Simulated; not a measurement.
How long does this run take?

```yaml
crystal:
  lattice:
    - [3.0066660392, 1.7358994471, 4.7951137652]
    - [-3.0066660392, 1.7358994471, 4.7951137652]
    - [0.0, -3.4717988942, 4.7951137652]
  atoms:
    - { symbol: Ti, position: [0.5, 0.0, 0.0] }
    - { symbol: Ti, position: [0.0, 0.0, 0.5] }
    - { symbol: Ti, position: [0.0, 0.5, 0.0] }
    - { symbol: Zn, position: [0.615562, 0.615562, 0.615562] }
    - { symbol: Zn, position: [0.384438, 0.384438, 0.384438] }
    - { symbol: O, position: [0.252487, 0.787396, 0.252487] }
    - { symbol: O, position: [0.252487, 0.252487, 0.787396] }
    - { symbol: O, position: [0.787396, 0.252487, 0.252487] }
    - { symbol: O, position: [0.243215, 0.243215, 0.243215] }
    - { symbol: O, position: [0.756785, 0.756785, 0.756785] }
    - { symbol: O, position: [0.747513, 0.747513, 0.212604] }
    - { symbol: O, position: [0.212604, 0.747513, 0.747513] }
    - { symbol: O, position: [0.747513, 0.212604, 0.747513] }
kpoints:
  mp_grid: { grid: [5, 5, 5] }
scf:
  occupations: { method: fermi_dirac, width: 0.02 }
hamiltonian:
  xc: r2scan
  pseudopotentials: { kind: paw }
output:
  forces: true
  stress: true
  populations: true
  efg:
    quadrupole_moments_barn: { Ti: 0.247, Zn: 0.122, O: -0.02558 }
    contact_densities: true
```

```sh
dft run input.yaml --threads 1 --pin off --max-ram 2560MiB --backend cpu --events-out ev --progress --plain --runs-dir out
```

It runs on 1 thread of Arm Neoverse V1 (aarch64; 8 cores open to the job, memory cap 2.5 GiB, no GPU), a shared host with a load of 0.8 a core.

Problem. Estimate the wall time and the peak memory.

Solution. About 46 s of wall time (46 s of CPU time) and 0.9 GiB. The run holds 108 valence electrons in 67 bands, about 3797 plane waves a k-point and 19 irreducible k-points, and took 10 SCF iterations. Times on a shared host vary by tens of per cent.
